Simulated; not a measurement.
TePtSe:

```xyz
3
Lattice="3.9077 0.0000 0.0000 -1.9538 3.3841 0.0000 0.0000 0.0000 5.3424" Properties=species:S:1:pos:R:3 pbc="T T T"
Pt    0.0000    2.2561    5.3023
Te    0.0000    0.0000    1.3496
Se    1.9538    1.1280    4.0330
```

The cell comes from a database or a generator and needn't be the stable form of this composition.

Base run:

```yaml
Program: an electronic-structure code
Functional: PBEsol
Potentials_or_basis: all-electron PAW datasets made for the crystal
Cutoff: 340 eV (chosen from the basis error)
k_mesh: 8 × 8 × 5
Occupations: fermi-dirac, width 0.05 eV
Spin: no spin polarisation
```

Its results: pressure -2.4 GPa; largest force 0.107 eV/Å.

Q: The run is repeated on the same cell with these changes: potentials or basis from all-electron PAW datasets made for the crystal to all-electron LAPW, non-relativistic; cutoff from 340 eV (chosen from the basis error) to 272 eV (chosen from the basis error). What comes out?

A: Pressure 5.7 GPa; largest force 1.199 eV/Å.

Caveats: relativity is left out, which matters for the heavier elements (some runs); forces of over 1 eV/Å show positions far from the minimum, so gaps and moduli don't describe the material at rest (some runs).

The runs don't all hold the same shells in valence.

Of two timed runs behind this (PBEsol band structure; inputs of 3 atoms), the shorter took 44 s of wall time and the longer 50 s, on 2 threads of Arm Neoverse V2. Launch command: `dft run input.yaml --threads 2 --pin off --max-ram 8192MiB --backend cpu --events-out ev --progress --plain --runs-dir out`. The hosts were shared, and the program was a development build.
